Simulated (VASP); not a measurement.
# TiS2 (P-3m1) in VASP: notebook

One crystal, TiS2, is run at these levels: HSE06, PBE; tasks: single point.

Program: VASP 6.6.1. These are calculated values, not measurements. Logs are shortened: lines on timing, memory, paths and dates and some standing lists are left out, and cuts for length are marked.

## (1) The crystal as given

It takes space group P-3m1 (No. 164, trigonal). The conventional cell has a = 3.412 Å, b = 3.412 Å, c = 5.695 Å, α = 90.00°, β = 90.00°, γ = 120.00°. Around Ti (site symmetry -3m) lie 6 S at 2.43 Å. S (site symmetry 3m) has 3 Ti at 2.43 Å as nearest neighbours.

## (2) Single point, HSE06

POSCAR

```
TiS2
1.0
    3.4120000000      0.0000000000      0.0000000000
   -1.7060000000      2.9548786777      0.0000000000
    0.0000000000      0.0000000000      5.6950000000
Ti S
1 2
Direct
    0.0000000000      0.0000000000      0.0000000000
    0.6666666667      0.3333333333      0.7500000000
    0.3333333333      0.6666666667      0.2500000000
```

INCAR.step1

```
ALGO     = Normal         # electronic algorithm
EDIFF    = 1E-5           # SCF threshold, eV
ENCUT    = 400            # plane-wave cutoff, eV
GGA      = PE             # functional
ISIF     = 2              # what is computed and relaxed
ISMEAR   = 0              # smearing method
LASPH    = True           # aspherical terms in the spheres
LREAL    = False          # projectors in reciprocal space
LWAVE    = True           # write WAVECAR
NBANDS   = 20             # bands
NELM     = 100            # most SCF steps
NKRED    = 1            
PREC     = Accurate       # precision mode
SIGMA    = 0.01           # smearing width, eV
```

INCAR.step2

```
ALGO     = Normal         # electronic algorithm
EDIFF    = 1E-6           # SCF threshold, eV
ENCUT    = 400            # plane-wave cutoff, eV
GGA      = PE             # functional
HFSCREEN = 0.2            # screening, 1/A
ISIF     = 2              # what is computed and relaxed
ISMEAR   = 0              # smearing method
ISTART   = 1            
LASPH    = True           # aspherical terms in the spheres
LCHARG   = False          # write CHGCAR
LHFCALC  = True           # exact exchange
LREAL    = False          # projectors in reciprocal space
LWAVE    = False          # write WAVECAR
NBANDS   = 20             # bands
NELM     = 100            # most SCF steps
NKRED    = 1            
PREC     = Accurate       # precision mode
PRECFOCK = Fast         
SIGMA    = 0.01           # smearing width, eV
```

KPOINTS

```
k-points
0
Gamma
  4 4 2
```

Potentials or basis: VASP PAW PBE potentials, release 64 (Ti_sv, S).

On the command line:

```console
> cat potpaw_PBE.64/Ti_sv/POTCAR potpaw_PBE.64/S/POTCAR > POTCAR
> cp INCAR.step1 INCAR
> mpirun -np 1 vasp_std > vasp.out
> cp INCAR.step2 INCAR
> mpirun -np 1 vasp_std > vasp.out
```

OUTCAR:

```text
EDIFF = 1E-6
   ENCUT = 400
   GGA = PE
   HFSCREEN = 0.2
   ISIF = 2
   ISMEAR = 0
   ISTART = 1
   LASPH = True
   LHFCALC = True
   LREAL = False
   NELM = 100
   NKRED = 1
   PREC = Accurate
   PRECFOCK = Fast

 Found      8 irreducible k-points:

 Following reciprocal coordinates:
            Coordinates               Weight
  0.000000  0.000000  0.000000      1.000000
  0.250000  0.000000  0.000000      6.000000
  0.500000  0.000000  0.000000      3.000000
  0.250000  0.250000  0.000000      6.000000
  0.000000  0.000000  0.500000      1.000000
  0.250000  0.000000  0.500000      6.000000
   k-points           NKPTS =      8   k-points in BZ     NKDIM =     32   number of bands    NBANDS=     20
   number of dos      NEDOS =    301   number of ions     NIONS =      3
   total plane-waves  NPLWV =  23040
   dimension x,y,z NGX =    24 NGY =   24 NGZ =   40
   dimension x,y,z NGXF=    48 NGYF=   48 NGZF=   80
   ions per type =               1   2
   NGX,Y,Z   is equivalent  to a cutoff of  11.69, 11.69, 11.68 a.u.
   NGXF,Y,Z  is equivalent  to a cutoff of  23.39, 23.39, 23.35 a.u.
 SYSTEM =  unknown system
   PREC   = accura    normal or accurate (medium, high low for compatibility)
   ISTART =      1    job   : 0-new  1-cont  2-samecut
   ICHARG =      0    charge: 1-file 2-atom 10-const
   ISPIN  =      1    spin polarized calculation?
   LNONCOLLINEAR =      F non collinear calculations
   LSORBIT =      F    spin-orbit coupling
   LASPH  =      T    aspherical Exc in radial PAW
   ENCUT  =  400.0 eV  29.40 Ry    5.42 a.u.   5.56  5.56  9.29*2*pi/ulx,y,z
   NELM   =    100;   NELMIN=  2; NELMDL=  0     # of ELM steps
   EDIFF  = 0.1E-05   stopping-criterion for ELM
   LREAL  =      F    real-space projection
   EDIFFG = 0.1E-04   stopping-criterion for IOM
   NSW    =      0    number of steps for IOM
   IBRION =     -1    ionic relax: 0-MD 1-quasi-New 2-CG
   NFREE  =      0    steps in history (QN), initial steepest desc. (CG)
   ISIF   =      2    stress and relaxation
   ISYM   =      3    0-nonsym 1-usesym 2-fastsym
   POTIM  = 0.5000    time-step for ionic-motion
   TEBEG  =    0.0;   TEEND  =   0.0 temperature during run
   PSTRESS=    0.0 pullay stress
   NELECT =      24.0000    total number of electrons
   NUPDOWN=      -1.0000    fix difference up-down
   EMIN   =  10.00;   EMAX   =-10.00  energy-range for DOS
   EFERMI =   0.00;   METHOD = LEGACY
   ISMEAR =     0;   SIGMA  =   0.01  broadening in eV -4-tet -1-fermi 0-gaus
   EFERMI_NEDOS =   21; number of points for ismear=-14 and -15
   IALGO  =     38    algorithm
   IMIX   =      1    mixing-type and parameters
     AMIX     =   0.40;   BMIX     =  1.00
     AMIX_MAG =   1.60;   BMIX_MAG =  1.00
  volume/ion in A,a.u.               =      19.14       129.16
  Fermi-wavevector in a.u.,A,eV,Ry     =   1.224046  2.313112 20.385458  1.498289
  Thomas-Fermi vector in A             =   2.359135
   LORBIT       =      0    0 simple, 1 ext, 2 COOP (PROOUT), +10 PAW based schemes
   GGA     = PE    functional components
   LHFCALC =     T    Hartree Fock is set to
   PRECFOCK=fast      Normal, Fast or Accurate (Low or Medium for compatibility)
   ENCUT4O =  -1.0   cutoff for four orbital integrals eV
   NKREDX  =     1    reduce k-point grid by
   NKREDY  =     1    reduce k-point grid by
   NKREDZ  =     1    reduce k-point grid by
   AEXX    =    0.2500 exact exchange contribution
   HFSCREEN=    0.2000 screening length (either q_TF or 0.3 A-1)
   HFSCREENC=   0.2000 screening length for correlation (either q_TF or 0.3 A-1)
   ENCUTFOCK=  -1.0 apply spherical cutoff to Coloumb kernel
   IVDW    =     0    specifies the selected vdW correction
   LEPSILON=     F    determine dielectric tensor
   LRPA    =     F    only Hartree local field effects (RPA)
 non-spin polarized calculation
 Gauss-broadening in eV      SIGMA  =   0.01
  energy-cutoff  :      400.00
  volume of cell :       57.42
 maximum number of plane-waves:      1058
 NGX is ok and might be reduce to    24
  NGX = 14; NGY = 14; NGZ = 24

 number of electron      24.0000004 magnetization

 Free energy of the ion-electron system (eV)
  ---------------------------------------------------
  ext. energy  EPLUGINS =         0.00000000
  ---------------------------------------------------
  free energy    TOTEN  =       -24.15788788 eV

  energy without entropy =      -24.15788788  energy(sigma->0) =      -24.15788788

 E-fermi :   5.2472     XC(G=0):  -8.3483

 val. band max:        5.1218453945   @ k =   0.0000   0.0000   0.0000
 cond. band min:       5.6791186270   @ k =   0.5000   0.0000   0.5000
 fundamental gap:      0.5572732325
 Fermi energy:         5.2472045833

 k-point     1 :       0.0000    0.0000    0.0000
  band No.  band energies     occupation
      1     -57.6191      2.00000
      2     -32.2069      2.00000
      3     -32.1221      2.00000
      4     -32.1221      2.00000
      5     -10.2358      2.00000
      6      -8.3494      2.00000
[... 12 lines left out ...]
     19      12.9150      0.00000
     20      15.7351      0.00000

 k-point     2 :       0.2500    0.0000    0.0000
  band No.  band energies     occupation
      1     -57.6122      2.00000
      2     -32.1965      2.00000
      3     -32.1938      2.00000
      4     -32.1397      2.00000
      5      -9.4868      2.00000
      6      -8.2167      2.00000
[... 12 lines left out ...]
     19      14.5334      0.00000
     20      15.2262      0.00000

 k-point     3 :       0.5000    0.0000    0.0000
  band No.  band energies     occupation
      1     -57.6056      2.00000
      2     -32.2689      2.00000
      3     -32.1818      2.00000
      4     -32.1570      2.00000
      5      -8.3331      2.00000
      6      -8.2628      2.00000
[... 12 lines left out ...]
     19      13.4163      0.00000
     20      14.2871      0.00000

 k-point     4 :       0.2500    0.2500    0.0000
  band No.  band energies     occupation
      1     -57.6058      2.00000
      2     -32.2411      2.00000
      3     -32.1855      2.00000
      4     -32.1817      2.00000
      5      -8.4938      2.00000
      6      -8.1105      2.00000
[... 12 lines left out ...]
     19      15.1865      0.00000
     20      15.7728      0.00000

 k-point     5 :       0.0000    0.0000    0.5000
  band No.  band energies     occupation
      1     -57.6191      2.00000
      2     -32.2065      2.00000
      3     -32.1221      2.00000
      4     -32.1221      2.00000
      5      -9.8292      2.00000
      6      -8.9990      2.00000
[... 12 lines left out ...]
     19      14.4409      0.00000
     20      15.7213      0.00000

 k-point     6 :       0.2500    0.0000    0.5000
  band No.  band energies     occupation
      1     -57.6126      2.00000
      2     -32.1964      2.00000
      3     -32.1935      2.00000
      4     -32.1397      2.00000
      5      -9.1268      2.00000
      6      -8.6880      2.00000
[... 12 lines left out ...]
     19      14.1561      0.00000
     20      15.1171      0.00000

 [... further k-points ...]
[... 5 lines left out ...]
  --------------------------------------------------------------------------------------
  -------------------------------------------------------------------------------------
  Total       -0.1618587     -0.1618587     -0.7008740     -0.0000000      0.0000000     -0.0000000
  in kB       -4.5165237     -4.5165237    -19.5572657     -0.0000000      0.0000000     -0.0000000
  external PRESSURE =      -9.5301044 kB  Pullay stress =       0.0000000 kB

 VOLUME and BASIS-vectors are now :
 -----------------------------------------------------------------------------
  energy-cutoff  :      400.00
  volume of cell :       57.42
      direct lattice vectors                 reciprocal lattice vectors
     3.412000000  0.000000000  0.000000000     0.293083236  0.169211685  0.000000000
    -1.706000000  2.954878678  0.000000000     0.000000000  0.338423370  0.000000000
     0.000000000  0.000000000  5.695000000     0.000000000  0.000000000  0.175592625

 POSITION                                       TOTAL-FORCE (eV/Angst)
 -----------------------------------------------------------------------------------
      0.00000      0.00000      0.00000        -0.000000      0.000000      0.000000
      1.70600      0.98496      4.27125         0.000000     -0.000000      0.549542
     -0.00000      1.96992      1.42375        -0.000000      0.000000     -0.549542
 -----------------------------------------------------------------------------------
    total drift:                               -0.000000     -0.000000     -0.000005

  FREE ENERGIE OF THE ION-ELECTRON SYSTEM (eV)
  ---------------------------------------------------
  free  energy   TOTEN  =       -24.1578878842 eV

  energy  without entropy=      -24.1578878842  energy(sigma->0) =      -24.15788788
```

OUTCAR.step1:

```text
EDIFF = 1E-5
   ENCUT = 400
   GGA = PE
   ISIF = 2
[... 253 lines left out ...]
      0.00000      0.00000      0.00000         0.000000      0.000000      0.000000
      1.70600      0.98496      4.27125        -0.000000     -0.000000      0.020085
     -0.00000      1.96992      1.42375         0.000000      0.000000     -0.020085
 -----------------------------------------------------------------------------------
    total drift:                               -0.000000      0.000000      0.000000

  FREE ENERGIE OF THE ION-ELECTRON SYSTEM (eV)
  ---------------------------------------------------
  free  energy   TOTEN  =       -19.7962402028 eV

  energy  without entropy=      -19.7957269439  energy(sigma->0) =      -19.79598357
```

Wall time 4.9 min (1 thread of AMD EPYC 7R43 (Zen 3), shared host); peak memory 0.21 GiB.

These settings aren't checked as converged: the numbers below hold their error.

Results:

```
Free energy            : -24.1579 eV
Pressure               : -1.0 GPa
Largest force          : 0.550 eV/Å
Band gap on the k mesh : 0.56 eV, indirect (least direct gap 1.15 eV)
```

Caveat: the k mesh is coarse (spacing up to 0.55 Å⁻¹), so the values aren't converged, least of all with exact exchange; the PAW data sets were made with another functional, which shifts forces and pressure a little.

## (3) Single point, HSE06

POSCAR is that of step 2.

Changes to INCAR.step1 since step 2:

```diff
@@ -2,3 +2,3 @@
 EDIFF    = 1E-5           # SCF threshold, eV
-ENCUT    = 400            # plane-wave cutoff, eV
+ENCUT    = 520            # plane-wave cutoff, eV
 GGA      = PE             # functional
```

Changes to INCAR.step2 since step 2:

```diff
@@ -2,3 +2,3 @@
 EDIFF    = 1E-6           # SCF threshold, eV
-ENCUT    = 400            # plane-wave cutoff, eV
+ENCUT    = 520            # plane-wave cutoff, eV
 GGA      = PE             # functional
```

KPOINTS is that of step 2.

Potentials or basis: VASP PAW PBE potentials, release 64 (Ti_sv, S).

On the command line:

```console
> cat potpaw_PBE.64/Ti_sv/POTCAR potpaw_PBE.64/S/POTCAR > POTCAR
> cp INCAR.step1 INCAR
> mpirun -np 1 vasp_std > vasp.out
> cp INCAR.step2 INCAR
> mpirun -np 1 vasp_std > vasp.out
```

Run time: 4.7 min. Hardware: 1 thread of AMD EPYC 7R43 (Zen 3), shared host; peak memory 0.24 GiB.

The run converged, but some of its settings lie outside the range that counts as converged, so its numbers aren't taken as properties of the crystal.

Results:

| Property | Result |
| --- | --- |
| Free energy | -24.1680 eV |
| Pressure | -0.8 GPa |
| Largest force | 0.558 eV/Å |
| Band gap on the k mesh | 0.56 eV, indirect (least direct gap 1.15 eV) |

Caveat: the k mesh is coarse (spacing up to 0.55 Å⁻¹), so the values aren't converged, least of all with exact exchange; the PAW data sets were made with another functional, which shifts forces and pressure a little.

## (4) Single point, HSE06

POSCAR is that of step 3.

Changes to INCAR.step1 since step 3:

```diff
@@ -2,3 +2,3 @@
 EDIFF    = 1E-5           # SCF threshold, eV
-ENCUT    = 520            # plane-wave cutoff, eV
+ENCUT    = 400            # plane-wave cutoff, eV
 GGA      = PE             # functional
```

Changes to INCAR.step2 since step 3:

```diff
@@ -2,3 +2,3 @@
 EDIFF    = 1E-6           # SCF threshold, eV
-ENCUT    = 520            # plane-wave cutoff, eV
+ENCUT    = 400            # plane-wave cutoff, eV
 GGA      = PE             # functional
@@ -17,3 +17,3 @@
 PREC     = Accurate       # precision mode
-PRECFOCK = Fast         
+PRECFOCK = Low          
 SIGMA    = 0.01           # smearing width, eV
```

KPOINTS

```
k-points
0
Gamma
  5 5 3
```

On the command line:

```console
> cat potpaw_PBE.64/Ti_sv/POTCAR potpaw_PBE.64/S/POTCAR > POTCAR
> cp INCAR.step1 INCAR
> mpirun -np 1 vasp_std > vasp.out
> cp INCAR.step2 INCAR
> mpirun -np 1 vasp_std > vasp.out
```

Wall time 10 min (1 thread of AMD EPYC 7R43 (Zen 3), shared host); peak memory 0.21 GiB.

These settings aren't checked as converged: the numbers below hold their error.

What came out:

```yaml
Free_energy: -24.2259 eV
Pressure: -1.3 GPa
Largest_force: 0.524 eV/Å
Band_gap_on_the_k_mesh: 0.66 eV, indirect (least direct gap 1.15 eV)
```

Caveat: the k mesh is coarse (spacing up to 0.43 Å⁻¹), so the values aren't converged, least of all with exact exchange; the PAW data sets were made with another functional, which shifts forces and pressure a little; an odd mesh through Γ misses points on the zone boundary, where band edges often lie.

## (5) Single point, PBE

INCAR

```
PREC = Accurate
ENCUT = 520
EDIFF = 1E-6
ISMEAR = 0
SIGMA = 0.05
LREAL = False
LASPH = True
NELM = 60
ALGO = Normal
ISIF = 2
LWAVE = False
LCHARG = True
GGA = PE
LELF = True
LVHAR = True
```

KPOINTS

```
Automatic mesh
0
Gamma
  9 9 5
```

POSCAR is that of step 4.

Potentials or basis: VASP PAW PBE potentials, release 64 (Ti_pv, S).

On the command line:

```console
> cat potpaw_PBE.64/Ti_pv/POTCAR potpaw_PBE.64/S/POTCAR > POTCAR
> mpirun -np 1 vasp_std > vasp.out
```

It took 24 s on 1 thread of Intel Xeon Platinum 8559C (Emerald Rapids), shared host; peak memory 0.19 GiB.

Results (log left out):

| Quantity | Value |
| --- | --- |
| Free energy | -19.8676 eV |
| Pressure | 0.3 GPa |
| Largest force | 0.113 eV/Å |
| Band gap on the k mesh | none (metal or under the smearing width) |

Forces on the atoms (eV/Å):
```
Ti   0.000  0.000  0.000
S    0.000  0.000  0.113
S    0.000  0.000 -0.113
```

Stress tensor (GPa, compression positive):
```
-0.08  0.00  0.00
 0.00 -0.08  0.00
 0.00  0.00  1.17
```

Levels at points of the mesh, in eV from the Fermi level:
```tsv
k point	band 8	band 9	band 10	band 11	band 12	band 13	band 14	band 15
(0.00, 0.00, 0.00)	-2.77	-0.02	0.08	0.08	0.47	0.47	0.89	3.42
```
